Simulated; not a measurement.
# VO2: further runs on the relaxed cell

This session takes VO2 and sets out to see whether it has a gap, which orbitals make up the states near it and how charge is shared and compare with the cell as listed.

Method: DFT PBE+D3(BJ), scalar-relativistic, plane waves, PAW.

3 further runs of the same task are left out: 3 set aside as unsound or not needed.

## Step 1: The starting structure

The structure is monoclinic, space group C2/m (No. 12). The conventional cell has a = 4.972 Å, b = 2.871 Å, c = 4.826 Å, α = 90.00°, β = 109.83°, γ = 90.00°. V (site symmetry 2/m) has 6 O at 1.93 Å as nearest neighbours. Around O (site symmetry m) lie 3 V at 1.93 Å.

Cell or atoms stand a little off a more symmetric structure (R-3m at a tolerance of 0.3 Å), so results at this geometry aren't those of that ideal crystal.

As a file:

```xyz
3
Lattice="2.4860 -1.4356 -0.0270 2.4860 1.4356 -0.0270 -1.5881 0.0000 4.5572" Properties=species:S:1:pos:R:3 pbc="T T T"
V     0.0000    0.0000    0.0000
O     3.3257    0.0000    0.9599
O     0.0582    0.0000    3.5434
```

It goes back to an entry of the Materials Project, which need not be the stable form.

It is the result of an earlier relaxation at this level (volume 10.80 Å³/atom; gap on the mesh: none (metal), site moments up to 0.8 μB).

## Step 2: Static run: bands, density of states and charges

input.yaml reads:

```yaml
crystal:
  lattice:
    - [2.4859637799, -1.4356352033, -0.026970988]
    - [2.4859637799, 1.4356352033, -0.026970988]
    - [-1.5880755541, 0.0, 4.5571730273]
  atoms:
    - { symbol: V, position: [0.0, 0.0, 0.0], spin: 0.86 }
    - { symbol: O, position: [0.7389554262, 0.7389554262, 0.2193724995] }
    - { symbol: O, position: [0.2610445738, 0.2610445738, 0.7806275005] }
basis:
  ecutwfc: 420
kpoints:
  mp_grid: { grid: [18, 18, 10] }
  band_path:
    path:
      - [[0.0, 0.0, 0.0], [-0.34421144, 0.34421144, 0.0]]
      - [[-0.65578856, -0.34421144, 0.0], [-0.5, -0.5, 0.0], [0.0, 0.0, 0.0], [-0.5, -0.5, 0.5], [-0.68872286, -0.31127714, 0.5]]
      - [[-0.31127714, 0.31127714, 0.5], [0.0, 0.0, 0.5], [0.0, 0.0, 0.0]]
      - [[-0.5, 0.0, 0.5], [0.0, 0.0, 0.0], [-0.5, 0.0, 0.0]]
    npoints: 14
hamiltonian:
  xc: pbe
  dispersion: d3bj
scf:
  occupations: { method: gaussian, width: 0.1 }
  n_extra_bands: 7
output:
  forces: true
  stress: true
  eigenvalues: true
  populations: true
  dos: { projected: true, de: 0.02, nscf_kmesh: { grid: [27, 27, 15] } }
  bader: true
  write_density: true
  write_potential: true
  elf: true
  volumetric_format: npy
magnetization:
  spin_polarized: true
checkpoint:
  read: start.run
  write: ck
  compress: false
  write_wavefunctions: false
  write_every: 100000
```

Launch:

```console
$ dft run input.yaml --threads 1 --pin off --max-ram 2560MiB --backend cpu --events-out ev --progress --plain --runs-dir out
```

What it wrote:

```text
Warning: RAYON_NUM_THREADS=1 ignored (pool sized by the plan → 1); use --threads N
scf.n_extra_bands = 7 over 13 filled bands (N_el = 25.0): the run solves 20 bands
Engine: dft, x86_64-unknown-linux-gnu
Pseudopotentials: kind: paw
Pseudopotential: V, paw, valence charge 13, recommended cutoff 420 eV (normal), V.paw
Pseudopotential: O, paw, valence charge 6, recommended cutoff 420 eV (normal), O.paw
Functional definition: PBE
  parameter kappa = 0.804
  parameter beta = 0.06672455060314922
  exchange = pbe_x(kappa = kappa, mu = beta*pi^2/3)
  correlation = pbe_c(beta = beta)
Crystal: 3 atoms, lattice volume = 32.406 Å³
Basis set: ecut = 420 eV, 645 PW (Γ), exchange–correlation on 40×40×72 points (8 copies of the dense FFT grid, shifted against one another)
Bands: 20, of which v1, the nominal top of the filled ones, is band 13 counted from 1 (12 counted from 0)
Symmetry: 4 space group operations
Space group: C2/m (ITA 12), of the structure as read, at distance tolerance 3.2e-5 Å
Magnetic group: BNS 12.58 (UNI 65), of the structure as read, at distance tolerance 3.2e-5 Å
k-points: 866 of 3240
Non-local potential: V, projectors of the file, l = 0: 3, l = 1: 2, l = 2: 3, l = 3: 1
Non-local potential: O, projectors of the file, l = 0: 2, l = 1: 2, l = 2: 1
PAW form: soft (Blöchl's): semilocal exchange-correlation on the pseudo side does not see the compensation charge
PAW one-centre angular grid: V, 590 points (default); XC on 64 Gauss nodes
PAW one-centre angular grid: O, 110 points (default); XC on 64 Gauss nodes
Initial density: read from a saved state, or passed on in memory by an earlier SCF of this step, an earlier step, the calling program or the single point that the run made first
Stability of the state it starts from, as read at its close in the collinear treatment: not read negative (Ritz values of 1 − χ₀K, real part plus size of imaginary part, from 0.89 to 1.3, by its mixing steps under the symmetry group of the SCF that read it); its run was given moments
Starting moments: Σ|m| = 0.86 μB on 1 of 3 sites; this step starts from the density that it was given
Initial wavefunctions: pseudopotential atomic-orbital guess
Functional: x = pbe(κ = 0.804, μ = 0.2195149727645171), c = pbe(β = 0.06672455060314922)
iter 1 solved again at ethr=5.57e-8 eV; its pass at ethr=3.10e-3 eV (dr2=1.39e-5 eV) is discarded
SCF iter   1: F=—  HF=-4049.529264 eV  |F-HF|=—  |Δ(HF+E_count)|=         —  Δρ=5.14e-7 (↑4.72e-7 ↓5.14e-7)  dr2=2.70e-10  dr2_m=1.00e-12  M=1.000 μB ∫|m|=1.090 μB  β_m=0.30  ethr=5.57e-8  ⟨swp⟩=4.1  Hψ=248354  notcnv=0
eigensolver tolerance schedule: the retry pair's looser diagonalisation over-reported the residual by 51497.89 of it (diagonalisation noise at 12.38 of the residual, at the tolerance the schedule requests for it); recorded, not acted on — ethr = c·dr2/N_el stays at c = 1.0e-1
preconditioner: auto → none  [metal: Δε(μ)=0.003 eV  Ē_g=13.916 eV  σ=0.100 eV  W_gap=0.01  n_scr=8 (ndim 8)  ℏωp=26.9 eV  f_vac=0.112  D(μ)=1.72/eV (n_scr^D=16)]
SCF iter   2: F=-4049.529264 eV  HF=-4049.529264 eV  |F-HF|=4.82e-10  |Δ(HF+E_count)|=   3.86e-8  Δρ=6.95e-7 (↑6.95e-7 ↓6.25e-7)  dr2=5.21e-10  dr2_m=8.09e-13  M=1.000 μB ∫|m|=1.090 μB  ethr=1.08e-12  ⟨swp⟩=9.7  Hψ=194690  notcnv=0
SCF 1 converged in 2 iterations: F = -4049.529264 eV  dr2 = 5.21e-10
NSCF: frozen V_eff on 130 k-points
NSCF: frozen V_eff on 2842 k-points
SCF converged after 2 iterations
Magnetization: 1.0000 μB (13.0000 up, 12.0000 down)
Absolute magnetization: 1.0911 μB (∫|ρ↑−ρ↓|, with the PAW one-centre terms)
Spin contamination: 0.0117 ħ² per cell (⟨S²⟩ above its minimum at these occupations)
Per-site moments (μB) at R_I (Å): [(0.7818555353694232, 0.7975248364886621), (-0.011991050713582809, 0.7975248364886622), (-0.011991050713582668, 0.7975248364886621)]
Free energy (F): -4049.529264 eV
Harris-Foulkes:  -4049.529264 eV  (|F-HF|=4.82e-10)
Internal energy: -4049.520678 eV  (E = F + TS)
E sigma→0 (E₀):  -4049.524971 eV
Entropy (-TS):   -0.008586 eV (-2.862 meV/atom)
Fermi energy:    9.379694 eV
--- Per-component energies (eV) ---
  E_band       = -263.792693
  E_kinetic    = 685.423482
  E_local      = -2246.843545  (includes V_loc(G=0)·N_el)
  E_nonlocal   = 46.241199
  E_hartree    = 934.504482
  E_xc         = -277.983406
  E_vxc        = -353.618410  (∫ρ·V_xc dr)
  E_paw        = -1425.737473  (= ΣΔE_a)
  E_vpaw       = -264.009807  (= ΣTr[D̂ρ^β])
  E_aug_tail   = 0.005206  (compensation charges beyond the density's cutoff)
  E_ewald      = -1764.493546
  E_disp       = -0.637076  (pairwise vdW)
  E_smearing   = -0.008586  (= −TS)
  E_closure    = -0.000000  (closes the sum)
  Σ components = -4049.529264   (vs F -4049.529264, Δ=0.00e0)
--- Forces (eV/Å), atoms counted from 1 ---
  atom   1  V      0.00000000     0.00000000     0.00000000
  atom   2  O     -0.00012035     0.00000000     0.00212542
  atom   3  O      0.00012035    -0.00000000    -0.00212542
  max |Σ_I F_I| component: 1.36e-20 eV/Å
--- Stress (GPa, compression-positive) ---
       -0.006380       0.000000      -0.035817
        0.000000      -0.027046      -0.000000
       -0.035817      -0.000000       0.021897
  P = ⅓ Tr σ = -0.0038 GPa (-0.038 kbar)
--- Band table (eV; the first three rows and the last of 1732) ---
  k-point 0 ↑: bands = ["-56.7478", "-30.4840", "-30.4178", "-30.4176", "-10.7181", "-8.6489", "2.4867", "3.3690", "3.3704", "7.1298", "7.1328", "7.3294", "8.6703", "8.6709", "10.4519", "13.1910", "13.1963", "15.8335", "19.0455", "24.0326"]
  k-point 1 ↑: bands = ["-56.7478", "-30.4842", "-30.4178", "-30.4176", "-10.7024", "-8.6734", "2.5610", "3.3722", "3.3734", "7.1226", "7.1250", "7.1960", "8.6715", "8.6721", "10.4643", "13.1940", "13.1989", "15.9675", "19.0414", "23.8826"]
  k-point 2 ↑: bands = ["-56.7478", "-30.4845", "-30.4178", "-30.4176", "-10.6594", "-8.7392", "2.7720", "3.3806", "3.3811", "6.8431", "7.1041", "7.1050", "8.6747", "8.6752", "10.4883", "13.2021", "13.2053", "16.3434", "19.0085", "23.4909"]
  k-point 865 ↓: bands = ["-55.6530", "-29.9968", "-29.6109", "-29.1382", "-9.5612", "-8.8447", "2.5965", "4.2450", "4.4317", "4.7985", "6.0614", "6.2449", "10.1610", "10.7083", "11.1043", "13.2979", "13.6334", "20.4757", "22.4477", "23.0088"]
--- Löwdin populations: 3 sites ---
  site symbol       q [e]    m [muB]
     0      V     11.6766     1.0230
     1      O      6.6112    -0.0155
     2      O      6.6112    -0.0155
  spilling = 0.004044 (of n_electrons = 25.000000)
--- Bader charges: 3 sites ---
  site symbol  charge [e]  shift [e]    m [muB]
     0      V      2.0575     0.0028     0.9484
     1      O     -1.0287     0.0014     0.0258
     2      O     -1.0287     0.0014     0.0258
  estimated error of the sums over rays = 5.9e-4 e
```

Run time: 7.3 min. Hardware: 1 thread of Intel Xeon at 2.50GHz (Skylake/Cascade Lake), shared host; peak memory 1.7 GiB.

start.run is the saved state of the run that this one goes on from.

Per atom:

```tsv
atom	moment in the atom's sphere (μB)	Löwdin electrons	Bader charge (e)	Bader volume (Å³)
V1	0.78	11.68	+2.06	7.0
O2	-0.01	6.61	-1.03	12.7
O3	-0.01	6.61	-1.03	12.7
```

From bands.tsv, the levels nearest the Fermi level at the path's corners, in eV from the Fermi level:

```
point  band 11 dn  band 12 up  band 12 dn  band 13 up  band 14 up  band 13 dn  band 15 up  band 14 dn
    Γ       -2.28       -2.05       -2.04       -0.71       -0.71        0.40        1.07        0.40
    C       -3.79       -3.31       -3.25       -0.33        0.66        0.96        0.69        1.56
   C2       -3.79       -3.31       -3.25       -0.33        0.66        0.96        0.69        1.56
   Y2       -3.48       -2.85       -2.83       -0.56        0.25        0.44        0.63        1.33
    Γ       -2.28       -2.05       -2.04       -0.71       -0.71        0.40        1.07        0.40
   M2       -3.32       -3.17       -3.13       -0.25        0.25        0.78        0.65        1.33
    D       -3.73       -3.23       -3.17       -0.32        0.62        0.95        0.68        1.56
   D2       -3.73       -3.23       -3.17       -0.32        0.62        0.95        0.68        1.56
    A       -2.36       -2.32       -2.35       -0.70       -0.70        0.41        1.13        0.41
    Γ       -2.28       -2.05       -2.04       -0.71       -0.71        0.40        1.07        0.40
   L2       -3.47       -2.83       -2.81       -0.56        0.25        0.44        0.63        1.33
    Γ       -2.28       -2.05       -2.04       -0.71       -0.71        0.40        1.07        0.40
   V2       -3.32       -3.19       -3.15       -0.25        0.25        0.78        0.65        1.33
```

States per cell in windows of 1 eV, from dos.tsv and pdos.tsv (zero at the Fermi level):

| from | to | total | V 3d | O 2p |
| --- | --- | --- | --- | --- |
| -7 | -6 | 2.03 | 0.56 | 1.38 |
| -6 | -5 | 3.10 | 0.81 | 2.16 |
| -5 | -4 | 2.45 | 0.45 | 1.89 |
| -4 | -3 | 2.51 | 0.33 | 2.09 |
| -3 | -2 | 1.76 | 0.07 | 1.66 |
| -2 | -1 | 0.06 | 0.00 | 0.06 |
| -1 | 0 | 1.00 | 0.81 | 0.17 |
| 0 | 1 | 2.74 | 2.19 | 0.50 |
| 1 | 2 | 2.02 | 1.69 | 0.31 |
| 2 | 3 | 0.31 | 0.22 | 0.08 |
| 3 | 4 | 3.17 | 2.01 | 0.94 |
| 4 | 5 | 0.76 | 0.48 | 0.25 |
| 5 | 6 | 0.00 | 0.00 | 0.00 |

A further 12 or so states lie below the table's range.

Axes a, b and c in the maps are those of this run's conventional cell (a, b, c = 4.972, 2.871, 4.826 Å).

Density in a lattice plane of the grid's cell (edges 4.97 and 4.83 Å, at 0.000 of the third edge), which holds V and O.

Ten even steps from ' ' (0.01 e/Å³) to '@' (16.61 e/Å³):
```
##++::..                                  ::++##
--::..      ......                        ..--==
..      ....::--::..                        ....
        ..--====--..                            
      ..::--==--::..                            
        ..::::::..                              
          ....                                  
                                                
                                                
                                                
                                                
                                                
                                    ....        
                                ..::::::..      
                              ..::--==--::..    
                              ..--====--..      
......                        ..::--::....      
--==--..                        ......      ..::
####++::                                  ..::++
@@%%==::                                  ::==%%
```
Columns run along the first of these edges and rows up along the second, over one cell in 24 and 20 even steps from the bottom left corner. Atoms in the plane (fractional): V at (0.00, 0.00), O at (0.74, 0.22), O at (0.26, 0.78).

ELF in the same plane.

Ten even steps from ' ' (0.00) to '@' (0.86):
```
%%%%##==::==**%%%%##**--::....::::......--##%%%%
%%##==::++%%%%%%%%%%##++::....        ..--**%%%%
++--::++%%%%##**##@@%%**--..            ::==****
....++%%@@##====##@@%%**::              ....::::
..==%%@@@@##++**%%@@%%++..                      
::++%%@@@@@@%%@@@@%%**--                        
::++%%@@@@@@@@@@%%##==..                        
..==**%%@@@@%%%%**--..                          
  ..--++****++--::                              
      ......                          ......    
                                ::--++****++--..
..                          ..--**%%%%@@@@%%**==
::                        ..==##%%@@@@@@@@@@%%++
::                        --**%%@@@@%%@@@@@@%%++
..                      ..++%%@@%%**++##@@@@%%==
..::::....              ::**%%@@##====##@@%%++..
++****==::            ..--**%%@@##**##%%%%++::--
%%%%%%**--..        ....::++##%%%%%%%%%%++::==##
%%%%%%##--......::::....::--**##%%%%**==::==##%%
##%%%%**::..--==++==--::..::--==++==--..::**%%%%
```
Columns run along the first of these edges and rows up along the second, over one cell in 24 and 20 even steps from the bottom left corner. Atoms in the plane (fractional): V at (0.00, 0.00), O at (0.74, 0.22), O at (0.26, 0.78).

Both are smooth fields of the valence electrons: close to the nuclei they are not physical.

Spin density (up less down) in a lattice plane of the grid's cell (edges 4.97 and 4.83 Å, at 0.000 of the third edge), which holds V and O.

Ten even steps from '0' (-0.04 e/Å³) to '9' (1.37 e/Å³):
```
741000000000000000001257
420000000000000000001245
210000000000000000001123
000000000000000000000111
000000000000000000000000
000000000000000000000000
000000000000000000000000
000000000000000000000000
000000000000000000000000
000000000000000000000000
000000000000000000000000
000000000000000000000000
000000000000000000000000
000000000000000000000000
000000000000000000000000
011100000000000000000000
232110000000000000000001
454210000000000000000002
775210000000000000000014
974100000000000000000147
```
Columns run along the first of these edges and rows up along the second, over one cell in 24 and 20 even steps from the bottom left corner. Atoms in the plane (fractional): V at (0.00, 0.00), O at (0.74, 0.22), O at (0.26, 0.78).

The highest ELF values outside the cores: 0.87 beside O, off the lines to its neighbours, 0.6 Å from O; 0.83 in the shell around O, 0.6 Å from O.

## Step 3: Back to the database's cell

input.yaml reads:

```yaml
crystal:
  lattice:
    - [2.512075, -1.533597, 0.0]
    - [2.512075, 1.533597, 0.0]
    - [-1.552908, 0.0, 4.803229]
  atoms:
    - { symbol: V, position: [0.0, 0.0, 0.0], spin: 0.86 }
    - { symbol: O, position: [0.738329, 0.738329, 0.20108] }
    - { symbol: O, position: [0.261671, 0.261671, 0.79892] }
basis:
  ecutwfc: 420
kpoints:
  mp_grid: { grid: [16, 16, 10] }
hamiltonian:
  xc: pbe
  dispersion: d3bj
scf:
  occupations: { method: gaussian, width: 0.1 }
output:
  forces: true
  stress: true
  eigenvalues: true
  populations: true
magnetization:
  spin_polarized: true
```

Launch:

```console
$ dft run input.yaml --threads 1 --pin off --max-ram 2560MiB --backend cpu --events-out ev --progress --plain --runs-dir out
```

What it wrote, shortened:

```text
[...]
SCF converged after 11 iterations
Magnetization: 1.0000 μB (13.0000 up, 12.0000 down)
Absolute magnetization: 1.1860 μB (∫|ρ↑−ρ↓|, with the PAW one-centre terms)
Spin contamination: 0.0144 ħ² per cell (⟨S²⟩ above its minimum at these occupations)
Per-site moments (μB) at R_I (Å): [(0.8219505626014975, 0.7804588555578905), (-0.04221160052333428, 0.7804588555578905), (-0.04221160052333422, 0.7804588555578905)]
Free energy (F): -4049.377432 eV
[...]
E sigma→0 (E₀):  -4049.372547 eV
Entropy (-TS):   -0.009771 eV (-3.257 meV/atom)
Fermi energy:    7.435937 eV
[...]
--- Forces (eV/Å), atoms counted from 1 ---
  atom   1  V      0.00000000     0.00000000     0.00000000
  atom   2  O     -0.19398826     0.00000000    -0.46552719
  atom   3  O      0.19398826     0.00000000     0.46552719
[...]
--- Stress (GPa, compression-positive) ---
      -10.301465       0.000000      -1.552068
        0.000000     -13.598589       0.000000
       -1.552067       0.000000      -5.731385
  P = ⅓ Tr σ = -9.8771 GPa (-98.771 kbar)
--- Band table (eV; the first three rows and the last of 1380) ---
  k-point 0 ↑: bands = ["-58.6253", "-32.4446", "-32.2910", "-32.2745", "-12.1422", "-10.2395", "1.3286", "1.6681", "1.6729", "5.2600", "5.3507", "5.4532", "6.7650", "6.9049", "8.5385", "10.9572", "11.2750"]
[...]
--- Löwdin populations: 3 sites ---
  site symbol       q [e]    m [muB]
     0      V     11.6340     1.0992
     1      O      6.6341    -0.0533
     2      O      6.6341    -0.0533
  spilling = 0.003914 (of n_electrons = 25.000000)
```

Wall time 3 min (1 thread of Intel Xeon at 2.50GHz (Skylake/Cascade Lake), shared host); peak memory 0.9 GiB.

By site:

```tsv
atom	moment in the atom's sphere (μB)	Löwdin electrons
V1	0.82	11.63
O2	-0.04	6.63
O3	-0.04	6.63
```

(Continued in part 2 of 2.)
